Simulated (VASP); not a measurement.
# AlAs: relaxation with set parts of the cell free, by functional and free to move

AlAs, P1 (no. 1), 8 atoms in the cell.

| Functional | Free to move | Volume (Å³/atom) | Pressure in a fresh run at the final cell (GPa) | Pressure printed at the end of the relaxation (GPa) | Ionic steps, all stages | Electronic steps, all stages |
|---|---|---|---|---|---|---|
| PBEsol | atoms | 23.042 | -0.38 | -0.38 | 14 | 86 |
| PBEsol | atoms, shape and volume | 22.921 | 0.00 | 0.00 | 15 | 98 |
| PBEsol | atoms and shape at fixed volume | 23.042 | -0.38 | -0.38 | 15 | 99 |
| PBEsol | atoms and volume | 22.922 | 0.00 | 0.00 | 15 | 96 |
| PBEsol | atoms and the z components of the lattice | 22.981 | -0.19 | -0.19 | 14 | 86 |
| PBEsol | atoms and the x and y components of the lattice | 22.920 | 0.00 | 0.00 | 15 | 99 |
| PBEsol | atoms and the y and z components of the lattice | 22.923 | -0.01 | -0.01 | 16 | 99 |
| PBE | atoms | 23.042 | 1.52 | 1.52 | 14 | 86 |
| PBE | atoms, shape and volume | 23.551 | -0.02 | -0.02 | 14 | 96 |
| PBE | atoms and shape at fixed volume | 23.042 | 1.53 | 1.53 | 15 | 99 |
| PBE | shape alone | 23.042 | 1.61 | 1.61 | 9 | 58 |
| PBE | shape and volume | 23.573 | 0.00 | -0.01 | 13 | 79 |
| PBE | volume alone | 23.575 | 0.00 | -0.01 | 7 | 56 |
| PBE | atoms and volume | 23.551 | -0.02 | -0.02 | 14 | 87 |
| PBE | atoms and the z components of the lattice | 23.388 | 0.45 | 0.45 | 12 | 81 |
| PBE | atoms and the x and y components of the lattice | 23.466 | 0.22 | 0.22 | 14 | 93 |
| PBE | atoms and the y and z components of the lattice | 23.465 | 0.22 | 0.22 | 16 | 103 |

Limits: the start was distorted on purpose (random strain, atoms moved at random), so the space group given is the start's and not the crystal's.

## Input of the first row

INCAR.step1:
```
SYSTEM = AlAs
PREC = Accurate ; ENCUT = 350
EDIFF = 1E-6 ; ISMEAR = 0
SIGMA = 0.05 ; LREAL = .False.
LASPH = .True. ; NELM = 100
ALGO = Normal ; LWAVE = .False.
LCHARG = .False. ; GGA = PS
IBRION = 2 ; NSW = 60
ISIF = 2 ; EDIFFG = -0.01
POTIM = 0.5 ; ISYM = 0
KPAR = 4
```

INCAR.step3, as INCAR.step1 but for:
```
- IBRION = 2
- NSW = 60
- EDIFFG = -0.01
- POTIM = 0.5
+ NSW = 0
```

KPOINTS:
```
k-points
0
Gamma
  3 3 3
```

POSCAR.step1:
```
AlAs
1.0
    5.6803630000     -0.0136290000     -0.0058450000
   -0.0136290000      5.7120500000      0.0290820000
   -0.0058450000      0.0290820000      5.6814380000
As Al
4 4
Direct
    0.2552630000      0.2533890000      0.2507290000
    0.2418100000      0.7540720000      0.7516750000
    0.7480620000      0.2514270000      0.7510080000
    0.7548430000      0.7469170000      0.2524940000
   -0.0035660000     -0.0046440000     -0.0059010000
    0.0073290000      0.4970090000      0.4956470000
    0.4960630000     -0.0054130000      0.4981000000
    0.5001940000      0.5072440000      0.0062470000
```

POSCAR.step3:
```
AlAs
1.0
    5.6803630000     -0.0136290000     -0.0058450000
   -0.0136290000      5.7120500000      0.0290820000
   -0.0058450000      0.0290820000      5.6814380000
As Al
4 4
Direct
    0.2492287124      0.2501501698      0.2503578524
    0.2492290401      0.7501251480      0.7503504502
    0.7492537032      0.2501499338      0.7503227500
    0.7492610827      0.7501078535      0.2503678650
    0.0007870175      0.9998755776      0.9996528517
    0.0007284158      0.4998611091      0.4996372299
    0.5007480233      0.9998726078      0.4996587844
    0.5007620052      0.4998586004      0.9996512165
```

Commands (each step's output is kept before the next begins):
```
cat potpaw_PBE.64/As/POTCAR potpaw_PBE.64/Al/POTCAR > POTCAR
cp INCAR.step1 INCAR
cp POSCAR.step1 POSCAR
mpirun -np 4 vasp_std > vasp.out
cp CONTCAR POSCAR
mpirun -np 4 vasp_std > vasp.out
cp CONTCAR POSCAR
cp INCAR.step3 INCAR
cp POSCAR.step3 POSCAR
mpirun -np 4 vasp_std > vasp.out
```

Changes of the last row against the first:
```
(step 1)
- GGA = PS
- NSW = 60
- ISIF = 2
+ NSW = 80
+ ISIF = 3
+ LATTICE_CONSTRAINTS = .FALSE. .TRUE. .TRUE.
(step 2)
- GGA = PS
- NSW = 60
- ISIF = 2
+ NSW = 80
+ ISIF = 3
+ LATTICE_CONSTRAINTS = .FALSE. .TRUE. .TRUE.
(step 3)
- GGA = PS
```

VASP 6.6.1 took 40 s on 4 cores (Intel Xeon 6975P-C (Granite Rapids)), a shared host.
